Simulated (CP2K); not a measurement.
Runs of CP2K 2026.2 on MgSiP2. It takes space group I-42d (No. 122, tetragonal). Conventional cell: a = 5.721 Å, b = 5.721 Å, c = 10.095 Å, α = 90.00°, β = 90.00°, γ = 90.00°. P (site symmetry 2) is surrounded by 2 Mg at 2.32 Å and 2 Si at 2.45 Å. Around Si (site symmetry -4) lie 4 P at 2.45 Å. Mg (site symmetry -4) is surrounded by 4 P at 2.32 Å. 

```csv
task,level,potentials or basis,smearing,EPS_DEFAULT,NGRIDS,points a segment of the path (NPOINTS),bands added on the path,gap on the mesh (eV),pressure (GPa),largest force (eV/Å)
band structure,r2SCAN,"POTENTIAL_UZH P GTH-SCAN-q5, Si GTH-SCAN-q4, Mg GTH-SCAN-q10; TZVP-MOLOPT-SCAN-GTH basis",fermi-dirac 0.0259 eV,1.0E-10,5,6,4,1.00,2.6,(b)
single point,PBE,"POTENTIAL_UZH P GTH-PBE-q5, Si GTH-PBE-q4, Mg GTH-PBE-q10; TZVP-MOLOPT-PBE-GTH basis",fermi-dirac 0.05 eV,1.0E-10,5,-,-,0.77,3.9,4.12
band structure,TB-mBJ,"POTENTIAL_UZH P GTH-PBE-q5, Si GTH-PBE-q4, Mg GTH-PBE-q10; TZVP-MOLOPT-PBE-GTH basis",fermi-dirac 0.01 eV,1.0E-10,4,6,2,1.20,-,-
band structure,PBEsol,"POTENTIAL_UZH P GTH-PBE-q5, Si GTH-PBE-q4, Mg GTH-PBE-q10; TZVP-MOLOPT-PBE-GTH basis",fermi-dirac 0.0259 eV,1.0E-9,5,8,4,0.69,2.7,4.07
band structure,LDA,"GTH_POTENTIALS P GTH-PADE-q5, Si GTH-PADE-q4, Mg GTH-PADE-q10; TZVP-MOLOPT-PBE-GTH basis",fermi-dirac 0.01 eV,1.0E-9,5,6,6,0.66,0.4,(a)
```

Alike in all rows: no spin polarisation; cell as given; k mesh 7 × 7 × 7.

Question: Estimate the missing entries.

Answer: (a) 4.00; (b) 4.31.

Caveats: the basis of atomic orbitals isn't converged, which shifts pressures, moduli and gaps; forces of over 1 eV/Å show positions far from the minimum, so gaps and moduli don't describe the material at rest (some runs); the potentials were made for another functional, which shifts forces and pressure (some runs); an odd mesh through Γ misses points on the zone boundary, where band edges often lie (some runs); this is a model potential without an energy functional, so only levels have meaning (some runs).

Wall time of the runs with 8 atoms in the input: LDA band structure, 59 s; PBEsol band structure, 63 s; r2SCAN band structure, 2.5 min; PBE single point, 2.6 min; TB-mBJ band structure, 7 min. They ran on 3 MPI ranks of AMD EPYC 7R43 (Zen 3) or Intel Xeon Platinum 8375C (Ice Lake). Launch command of the longest: `OMP_NUM_THREADS=1 mpirun -n 3 cp2k.psmp -i mgsip2_bands.inp -o mgsip2_bands.out`. Each time covers all that its run computed. The hosts were shared with other jobs.
